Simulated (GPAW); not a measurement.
# TaW (Cmmm) in GPAW: further runs, part 2 of 2

GPAW 26.7.0.

## (3) Relaxation of cell and atoms, PBEsol, target pressure 30 GPa, at which the enthalpy is minimised

The input, run.py:

```python
from ase import Atoms
from ase.filters import FrechetCellFilter
from ase.io import write
from ase.optimize import BFGS
from ase.units import GPa
from gpaw import GPAW, PW, setup_paths

setup_paths.insert(0, '.')

atoms = Atoms(['W', 'Ta'],
              cell=[[1.61412879, -2.3070255, 0.0],
                    [1.61412879, 2.3070255, 0.0],
                    [0.0, 0.0, 4.52139841]],
              scaled_positions=[[0.5, 0.5, 0.5],
                                [0.0, 0.0, 0.0]],
              pbc=True)

calc = GPAW(mode=PW(600),
            xc='PBEsol',
            kpts={'size': (7, 7, 5), 'gamma': True},
            occupations={'name': 'fermi-dirac', 'width': 0.05},
            nbands=26,
            convergence={'density': 1e-05, 'forces': 0.0001},
            maxiter=150,
            txt='gpaw.txt')
atoms.calc = calc
opt = BFGS(FrechetCellFilter(atoms, scalar_pressure=30 * GPa), trajectory='relax.traj', logfile='-')
done = opt.run(fmax=0.02, steps=60)
calc.write('gs.gpw')
write('result.traj', atoms)
print('Converged:', done)
print('Cell:', atoms.cell.cellpar().round(4))
print('Volume:', round(atoms.get_volume(), 4))
print(atoms.get_scaled_positions().round(5))
```

Potentials or basis: PAW data sets generated in the run's folder for this functional, pw.

Launch:

```bash
$ gpaw-setup -f PBEsol Ta W
$ OMP_NUM_THREADS=1 python run.py
```

gpaw.txt:

```text
__  _  _
 | _ |_)|_||  |
 |__||  | ||/\| - 26.7.0

Input parameters:
  mode=PW(ecut=600.0),
  convergence={'density': 1e-05, 'forces': 0.0001},
  kpts=MonkhorstPack(size=(7, 7, 5), gamma=True),
  maxiter=150,
  nbands=26,
  occupations=Occupations(name='fermi-dirac', width=0.05),
  xc=XC(name='PBEsol')

Diagonalizing LCAO Hamiltonian
Converting LCAO to pw mode

           W

       Ta

Atoms  # Å, Bohr magnetons
|   | symbol |        x |        y |        z |    initial magnetic moments |
|---|--------|----------|----------|----------|-----------------------------|
| 0 |      W | 1.614129 | 0.000000 | 2.260699 | ( 0.0000,  0.0000,  0.0000) |
| 1 |     Ta | 0.000000 | 0.000000 | 0.000000 | ( 0.0000,  0.0000,  0.0000) |

Unit cell  # Å
| periodic |        x |         y |        z |  lengths |     angles |
|----------|----------|-----------|----------|----------|------------|
|      yes | 1.614129 | -2.307025 | 0.000000 | 2.815631 |  90.000000 |
|      yes | 1.614129 |  2.307025 | 0.000000 | 2.815631 |  90.000000 |
|      yes | 0.000000 |  0.000000 | 4.521398 | 4.521398 | 110.042268 |

Number of symmetries: 8
Symmetry operations  # r_c * U_cc + t_c -> r_c
|   | kind |            matrix            |
|---|------|------------------------------|
| 0 |  E   |  1, 0, 0,  0, 1, 0,  0, 0, 1 |
| 1 |  σ   |  1, 0, 0,  0, 1, 0,  0, 0,-1 |
| 2 |  σ   |  0, 1, 0,  1, 0, 0,  0, 0, 1 |
| 3 |  C2  |  0, 1, 0,  1, 0, 0,  0, 0,-1 |
| 4 |  σ   |  0,-1, 0, -1, 0, 0,  0, 0, 1 |
| 5 |  C2  |  0,-1, 0, -1, 0, 0,  0, 0,-1 |
| 6 |  C2  | -1, 0, 0,  0,-1, 0,  0, 0, 1 |
| 7 |  i   | -1, 0, 0,  0,-1, 0,  0, 0,-1 |
[... 192 lines left out ...]
No gap
No difference between direct/indirect transitions

Stress tensor  # eV/Ang^3
|        x |        y |        z |
|----------|----------|----------|
| 0.032704 | 0.000000 | 0.000000 |
| 0.000000 | 0.031968 | 0.000000 |
| 0.000000 | 0.000000 | 0.023749 |

Forces  # eV/Ang
|        x |       y |       z |
|----------|---------|---------|
| -0.00000 | 0.00000 | 0.00000 |  # W    0
|  0.00000 | 0.00000 | 0.00000 |  # Ta   1
[... 5 lines left out ...]
       Ta

Atoms  # Å, Bohr magnetons
|   | symbol |        x |        y |        z |    initial magnetic moments |
|---|--------|----------|----------|----------|-----------------------------|
| 0 |      W | 1.571992 | 0.000000 | 2.204056 | ( 0.0000,  0.0000,  0.0000) |
| 1 |     Ta | 0.000000 | 0.000000 | 0.000000 | ( 0.0000,  0.0000,  0.0000) |

Unit cell  # Å
| periodic |        x |         y |        z |  lengths |     angles |
|----------|----------|-----------|----------|----------|------------|
|      yes | 1.571992 | -2.246999 | 0.000000 | 2.742292 |  90.000000 |
|      yes | 1.571992 |  2.246999 | 0.000000 | 2.742292 |  90.000000 |
|      yes | 0.000000 |  0.000000 | 4.408111 | 4.408111 | 110.047034 |

Number of symmetries: 8
Symmetry operations  # r_c * U_cc + t_c -> r_c
|   | kind |            matrix            |
|---|------|------------------------------|
| 0 |  E   |  1, 0, 0,  0, 1, 0,  0, 0, 1 |
| 1 |  σ   |  1, 0, 0,  0, 1, 0,  0, 0,-1 |
| 2 |  σ   |  0, 1, 0,  1, 0, 0,  0, 0, 1 |
| 3 |  C2  |  0, 1, 0,  1, 0, 0,  0, 0,-1 |
| 4 |  σ   |  0,-1, 0, -1, 0, 0,  0, 0, 1 |
| 5 |  C2  |  0,-1, 0, -1, 0, 0,  0, 0,-1 |
| 6 |  C2  | -1, 0, 0,  0,-1, 0,  0, 0, 1 |
| 7 |  i   | -1, 0, 0,  0,-1, 0,  0, 0,-1 |
[... 214 lines left out ...]
Atoms  # Å, Bohr magnetons
|   | symbol |         x |         y |         z |    initial magnetic moments |
|---|--------|-----------|-----------|-----------|-----------------------------|
| 0 |      W |  1.551300 | -0.000000 |  2.180197 | ( 0.0000,  0.0000,  0.0000) |
| 1 |     Ta | -0.000000 | -0.000000 | -0.000000 | ( 0.0000,  0.0000,  0.0000) |

Unit cell  # Å
| periodic |         x |         y |        z |  lengths |     angles |
|----------|-----------|-----------|----------|----------|------------|
|      yes |  1.551300 | -2.215758 | 0.000000 | 2.704832 |  90.000000 |
|      yes |  1.551300 |  2.215758 | 0.000000 | 2.704832 |  90.000000 |
|      yes | -0.000000 |  0.000000 | 4.360393 | 4.360393 | 110.006624 |

Number of symmetries: 8
Symmetry operations  # r_c * U_cc + t_c -> r_c
|   | kind |            matrix            |
|---|------|------------------------------|
| 0 |  E   |  1, 0, 0,  0, 1, 0,  0, 0, 1 |
| 1 |  σ   |  1, 0, 0,  0, 1, 0,  0, 0,-1 |
| 2 |  σ   |  0, 1, 0,  1, 0, 0,  0, 0, 1 |
| 3 |  C2  |  0, 1, 0,  1, 0, 0,  0, 0,-1 |
| 4 |  σ   |  0,-1, 0, -1, 0, 0,  0, 0, 1 |
| 5 |  C2  |  0,-1, 0, -1, 0, 0,  0, 0,-1 |
| 6 |  C2  | -1, 0, 0,  0,-1, 0,  0, 0, 1 |
| 7 |  i   | -1, 0, 0,  0,-1, 0,  0, 0,-1 |
[... 194 lines left out ...]
Stress tensor  # eV/Ang^3
|         x |         y |         z |
|-----------|-----------|-----------|
| -0.195680 | -0.000000 |  0.000000 |
| -0.000000 | -0.182977 |  0.000000 |
|  0.000000 |  0.000000 | -0.206163 |

Forces  # eV/Ang
|       x |       y |       z |
|---------|---------|---------|
| 0.00000 | 0.00000 | 0.00000 |  # W    0
| 0.00000 | 0.00000 | 0.00000 |  # Ta   1

Interpolating wave functions to new cell

           W
[... 221 lines left out ...]
Stress tensor  # eV/Ang^3
|         x |         y |         z |
|-----------|-----------|-----------|
| -0.188429 | -0.000000 |  0.000000 |
| -0.000000 | -0.177714 |  0.000000 |
|  0.000000 |  0.000000 | -0.197452 |

Forces  # eV/Ang
|        x |        y |       z |
|----------|----------|---------|
| -0.00000 |  0.00000 | 0.00000 |  # W    0
| -0.00000 | -0.00000 | 0.00000 |  # Ta   1

Interpolating wave functions to new cell

           W
[... 221 lines left out ...]
Stress tensor  # eV/Ang^3
|         x |         y |         z |
|-----------|-----------|-----------|
| -0.183580 |  0.000000 |  0.000000 |
|  0.000000 | -0.176780 |  0.000000 |
|  0.000000 |  0.000000 | -0.188217 |

Forces  # eV/Ang
|       x |       y |       z |
|---------|---------|---------|
| 0.00000 | 0.00000 | 0.00000 |  # W    0
| 0.00000 | 0.00000 | 0.00000 |  # Ta   1

Interpolating wave functions to new cell

           W
[... 163 lines left out ...]
SCF iterations
|iter     | |      energy | eigst |  dens |force |
|---------|-|-------------|-------|-------|------|
|iter:   1| |  -22.934129 | -2.09 |       |      |
|iter:   2| |  -22.933912 | -5.25 | -2.54 |      |
|iter:   3| |  -22.933078c| -4.56 | -2.57 |      |
|iter:   4| |  -22.933022c| -4.84 | -2.81 |      |
|iter:   5| |  -22.932627c| -5.53 | -2.88 |      |
|iter:   6| |  -22.932627c| -8.22c| -4.09 |      |
|iter:   7| |  -22.932627c| -8.58c| -4.38 |      |
|iter:   8| |  -22.932627c| -9.80c| -5.65c|      |
|iter:   9| |  -22.932627c|-10.35c| -6.09c|-28.82c|

Converged in 9 steps
Energy contributions relative to reference atoms: (reference = -862688.911483)

Energy contributions:
  Kinetic:          41.837773
  Coulomb:         -38.942811
  Zero:             -0.316486
  External:          0.000000
  Xc:              -25.505856
  Entropy:          -0.010494
  Spinorbit:         0.000000
  ----------------------------
  Free energy:     -22.937873
  Extrapolated:    -22.932627
[... 267 lines left out ...]
Stress tensor  # eV/Ang^3
|         x |         y |         z |
|-----------|-----------|-----------|
| -0.186947 |  0.000000 |  0.000000 |
|  0.000000 | -0.185920 |  0.000000 |
|  0.000000 |  0.000000 | -0.185615 |

Forces  # eV/Ang
|        x |        y |       z |
|----------|----------|---------|
| -0.00000 | -0.00000 | 0.00000 |  # W    0
|  0.00000 | -0.00000 | 0.00000 |  # Ta   1

Interpolating wave functions to new cell

           W
[... 163 lines left out ...]
SCF iterations
|iter     | |      energy | eigst |  dens |force |
|---------|-|-------------|-------|-------|------|
|iter:   1| |  -22.923779 | -4.58 |       |      |
|iter:   2| |  -22.923778 | -7.51c| -3.71 |      |
|iter:   3| |  -22.923772c| -6.63 | -3.75 |      |
|iter:   4| |  -22.923776c| -7.47c| -4.08 |      |
|iter:   5| |  -22.923774c| -7.74c| -4.40 |      |
|iter:   6| |  -22.923774c| -7.88c| -4.96 |      |
|iter:   7| |  -22.923774c| -9.02c| -5.73c|      |
|iter:   8| |  -22.923774c|-10.02c| -6.48c|-29.12c|

Converged in 8 steps
Energy contributions relative to reference atoms: (reference = -862688.911483)

Energy contributions:
  Kinetic:          42.336563
  Coulomb:         -39.354205
  Zero:             -0.316865
  External:          0.000000
  Xc:              -25.584080
  Entropy:          -0.010375
  Spinorbit:         0.000000
  ----------------------------
  Free energy:     -22.928962
  Extrapolated:    -22.923774
[... 31 lines left out ...]
Stress tensor  # eV/Ang^3
|         x |         y |         z |
|-----------|-----------|-----------|
| -0.187923 |  0.000000 |  0.000000 |
|  0.000000 | -0.186983 |  0.000000 |
|  0.000000 |  0.000000 | -0.186742 |

Forces  # eV/Ang
|       x |        y |       z |
|---------|----------|---------|
| 0.00000 |  0.00000 | 0.00000 |  # W    0
| 0.00000 | -0.00000 | 0.00000 |  # Ta   1

# Writing to gs.gpw (mode='')
```

Results:

```yaml
Free_energy: -22.9290 eV
Relaxed_volume: 15.03 Å³/atom
Relaxed_cell: a = 2.693 Å, b = 2.693 Å, c = 4.399 Å, α = 90.00°, β = 90.00°, γ = 109.50°
Space_group_after_relaxing_to_0.05_Å: Cmmm (No. 65)
Energy_change_on_relaxing_the_enthalpy_is_what_falls: +124.0 meV/atom
Ionic_steps: 8
Pressure_after_relaxing: 30.0 GPa
Band_gap_on_the_k_mesh: none (metal or under the smearing width)
```

Step by step:
```tsv
step	energy change (eV)	largest force (eV/Å)	pressure (GPa)	volume (Å³)
1	0.0000	0.0000	-4.72	33.67
2	0.0925	0.0000	17.73	31.14
3	0.2677	0.0000	31.23	29.98
4	0.2503	0.0000	30.10	30.06
5	0.2378	0.0000	29.30	30.12
6	0.2391	0.0000	29.40	30.11
7	0.2454	0.0000	29.83	30.08
8	0.2480	0.0000	30.00	30.06
```

Final structure:
```cif
data_structure
_symmetry_space_group_name_H-M 'P 1'
_symmetry_Int_Tables_number 1
_cell_length_a 2.6925
_cell_length_b 2.6925
_cell_length_c 4.3990
_cell_angle_alpha 90.000
_cell_angle_beta 90.000
_cell_angle_gamma 109.499
_cell_volume 30.06
loop_
_atom_site_label
_atom_site_type_symbol
_atom_site_fract_x
_atom_site_fract_y
_atom_site_fract_z
_atom_site_occupancy
W1 W 0.50000 0.50000 0.50000 1
Ta1 Ta 0.00000 0.00000 0.00000 1
```

Caveat: the real-space grid changes only in steps as the cell moves. Spin-orbit coupling is left out, which matters for the levels of Ta, W.

## (4) Relaxation of cell and atoms, PBEsol

run.py: that of step 3 with these lines changed.

```diff
@@ -4,3 +4,2 @@
 from ase.optimize import BFGS
-from ase.units import GPa
 from gpaw import GPAW, PW, setup_paths
@@ -26,3 +25,3 @@
 atoms.calc = calc
-opt = BFGS(FrechetCellFilter(atoms, scalar_pressure=30 * GPa), trajectory='relax.traj', logfile='-')
+opt = BFGS(FrechetCellFilter(atoms), trajectory='relax.traj', logfile='-')
 done = opt.run(fmax=0.02, steps=60)
```

Launch:

```bash
$ gpaw-setup -f PBEsol Ta W
$ OMP_NUM_THREADS=1 python run.py
```

The run converged. Its results:

```yaml
Free_energy: -23.1877 eV
Relaxed_volume: 16.52 Å³/atom
Relaxed_cell: a = 2.789 Å, b = 2.789 Å, c = 4.524 Å, α = 90.00°, β = 90.00°, γ = 110.07°
Space_group_after_relaxing_to_0.05_Å: Cmmm (No. 65)
Energy_gained_by_relaxing: 5.1 meV/atom
Ionic_steps: 5
Pressure_after_relaxing: 0.1 GPa
Band_gap_on_the_k_mesh: none (metal or under the smearing width)
```

Step by step:
| step | energy change (eV) | largest force (eV/Å) | pressure (GPa) | volume (Å³) |
| --- | --- | --- | --- | --- |
| 1 | 0.0000 | 0.0000 | -4.72 | 33.67 |
| 2 | -0.0076 | 0.0000 | -2.04 | 33.32 |
| 3 | -0.0095 | 0.0000 | 0.11 | 33.04 |
| 4 | -0.0096 | 0.0000 | 0.15 | 33.04 |
| 5 | -0.0101 | 0.0000 | 0.06 | 33.04 |

Final structure:
```cif
data_structure
_symmetry_space_group_name_H-M 'P 1'
_symmetry_Int_Tables_number 1
_cell_length_a 2.7885
_cell_length_b 2.7885
_cell_length_c 4.5240
_cell_angle_alpha 90.000
_cell_angle_beta 90.000
_cell_angle_gamma 110.071
_cell_volume 33.04
loop_
_atom_site_label
_atom_site_type_symbol
_atom_site_fract_x
_atom_site_fract_y
_atom_site_fract_z
_atom_site_occupancy
W1 W 0.50000 0.50000 0.50000 1
Ta1 Ta 0.00000 0.00000 0.00000 1
```

Levels at points of the mesh, in eV from the Fermi level:
```csv
k point,band 11,band 12,band 13,band 14,band 15,band 16,band 17,band 18
"(0.00, 0.00, 0.00)",-2.28,0.00,0.03,0.32,1.69,2.80,3.11,4.03
```

Caveat: the real-space grid changes only in steps as the cell moves.

## (5) Relaxation of cell and atoms, PBEsol+D3

run.py: that of step 4 with these lines changed.

```diff
@@ -1,2 +1,3 @@
 from ase import Atoms
+from ase.calculators.mixing import SumCalculator
 from ase.filters import FrechetCellFilter
@@ -4,2 +5,3 @@
 from ase.optimize import BFGS
+from dftd3.ase import DFTD3
 from gpaw import GPAW, PW, setup_paths
@@ -24,3 +26,3 @@
             txt='gpaw.txt')
-atoms.calc = calc
+atoms.calc = SumCalculator([calc, DFTD3(method='pbesol', damping='d3zero')])
 opt = BFGS(FrechetCellFilter(atoms), trajectory='relax.traj', logfile='-')
```

Launch:

```bash
$ gpaw-setup -f PBEsol Ta W
$ OMP_NUM_THREADS=1 python run.py
```

Results (log left out):

- Free energy: -24.2105 eV
- Relaxed volume: 16.13 Å³/atom
- Relaxed cell: a = 2.764 Å, b = 2.764 Å, c = 4.494 Å, α = 90.00°, β = 90.00°, γ = 110.01°
- Space group after relaxing (to 0.05 Å): Cmmm (No. 65)
- Energy gained by relaxing: 25.5 meV/atom
- Ionic steps: 5
- Pressure after relaxing: -0.1 GPa
- Band gap on the k mesh: none (metal or under the smearing width)
- Dispersion energy per atom: -0.519 eV

Stress tensor (GPa, compression positive):
```
-0.06  0.00  0.00
 0.00 -0.19  0.00
 0.00  0.00 -0.01
```

The path:
```tsv
step	energy change (eV)	largest force (eV/Å)	pressure (GPa)	volume (Å³)
1	0.0000	0.0000	-10.94	33.67
2	-0.0406	0.0000	-4.82	32.85
3	-0.0498	0.0000	0.24	32.24
4	-0.0500	0.0000	0.11	32.26
5	-0.0509	0.0000	-0.09	32.27
```

Final structure:
```yaml
crystal:
  lattice:
    - [1.58527, -2.26451, 0.00000]
    - [1.58527, 2.26451, 0.00000]
    - [0.00000, 0.00000, 4.49443]
  atoms:
    - { symbol: W, position: [0.50000, 0.50000, 0.50000] }
    - { symbol: Ta, position: [0.00000, 0.00000, 0.00000] }
```

Levels at points of the mesh, in eV from the Fermi level:
```
           k point  band 11  band 12  band 13  band 14  band 15  band 16  band 17  band 18
(0.00, 0.00, 0.00)    -2.37     0.00     0.01     0.29     1.78     2.88     3.19     4.13
```

Caveat: the real-space grid changes only in steps as the cell moves; pairwise dispersion overbinds metals, which lowers pressure and volume.

## (6) Summary

```csv
level,cell,target pressure,gap on the mesh (eV),pressure (GPa),relaxed volume (Å³/atom)
PBEsol,relaxed to 20 GPa,20 GPa,none,19.9,-
PBEsol,relaxed to 30 GPa,30 GPa,none,30.0,-
PBEsol,relaxed,-,none,0.1,16.52
PBEsol+D3,relaxed,-,none,-0.1,16.13
```

Alike in all rows: task relaxation of cell and atoms; potentials or basis PAW data sets generated in the run's folder for this functional, pw; no spin polarisation; k mesh 7 × 7 × 5; cutoff (eV) 600; smearing fermi-dirac 0.05 eV.

Caveats: the real-space grid changes only in steps as the cell moves; pairwise dispersion overbinds metals, which lowers pressure and volume (some runs).

Total energies depend on the potentials used, so only differences within one code and one set of settings carry meaning.
